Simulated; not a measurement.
## In$_{2}$SbAs (R3m)

Theory: DFT PBE, scalar-relativistic, plane waves, PAW.

Cutoff 420 eV; k points 12×12×12 on the computed 4-atom cell (Γ-centred); Gaussian smearing, width 0.10 eV; no spin polarisation.

The structure is relaxed at this level of theory with its symmetry kept. Whether it is the stable form of this composition wasn't checked.

Symmetry: R3m, No. 160, trigonal system. The conventional cell has a = 4.536 Å, b = 4.536 Å, c = 22.239 Å, α = 90.00°, β = 90.00°, γ = 120.00°. In (site symmetry 3m) has 1 As at 2.68 Å and 3 Sb at 2.82 Å as nearest neighbours. In (site symmetry 3m) has 3 As at 2.74 Å and 1 Sb at 2.87 Å as nearest neighbours. Around Sb (site symmetry 3m) lie 4 In at 2.82 to 2.87 Å. Around As (site symmetry 3m) lie 4 In at 2.68 to 2.74 Å.

| Property | Result |
| --- | --- |
| Volume per atom | 33.02 Å³ |
| Formation energy from the elements' standard states (uncorrected) | -0.161 eV/atom |
| Kohn–Sham band gap | none (metal) |
| Density of states at the Fermi level | 0.07 states/eV per cell (so small that it hangs on the mesh: a semimetal, or crossings between mesh points) |
| Löwdin character within 0.5 eV of the Fermi level | Sb 5p 48 %, As 4p 20 %, In 5p 19 %, In 5s 8 % |
| Bader charges (e) | In (1 in the cell) 0.51, In (1 in the cell) 0.67, Sb (1 in the cell) -0.47, As (1 in the cell) -0.71 |

Spin-orbit coupling is left out, which matters for the bands of heavy elements.

Cost: 4 timed runs behind this took 16 s to 8.4 min of wall time each, on one thread of Arm Neoverse V1 (where recorded). Among them: PBE single point, 8.4 min. Launch command of the longest: `dft run input.yaml --threads 1 --pin off --max-ram 2560MiB --backend cpu --events-out ev --progress --plain --runs-dir out`. Some hosts were shared, and the program was a development build.
